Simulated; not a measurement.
Ti₆O: how the energy converges with the cutoff

Ti₆O, P-31m, a = 5.130 Å, c = 4.740 Å. The structure is a COD entry; whether it is the stable form wasn't checked. The program: PBE, PAW, cutoff varied, Γ-centred 12×12×8 mesh on 7 atoms, Gaussian smearing 0.10 eV; no spin polarisation. Single points at one geometry, the cutoff alone changed; ΔE is the energy at zero smearing over the run at 850 eV (runs within 0.3 meV/atom of it are left out). The runs up to 380 eV lie under the cutoff recommended for these PAW datasets.

| cutoff (eV) | ΔE (meV/atom) |
| --- | --- |
| 150 | 23139.08 |
| 200 | 5344.27 |
| 250 | 1126.87 |
| 300 | ? |
| 350 | 21.68 |
| 380 | 6.72 |
| 420 | 2.51 |
| 460 | 1.44 |
| 520 | 0.74 |
| 600 | 0.40 |

Assume ΔE falls exponentially with the cutoff, fit y = ln ΔE against x, the cutoff in eV, to the other rows, and predict the missing value.

y = 10.049, 8.584, 7.027, 3.076, 1.905, 0.920, 0.365, -0.301, -0.916. Means x = 370.0, y = 3.4121; Σ(Δx)² = 178200, ΣΔxΔy = -4733; the slope is their ratio. y = 13.24 − 0.02656 x, a factor of ten per 87 eV. At 300 eV this gives ΔE = 194.81 meV/atom. The run gave 184.07, a ratio of 1.06. Between neighbouring rows the decay runs from a factor of ten per 54 eV to one per 299 eV, so one exponential is only a rough guide. The fast fall gives way to a slow tail.

Cost: 12 runs of about 10 core-minutes in all, on Intel Xeon Processor @ 2.70GHz (shared hosts).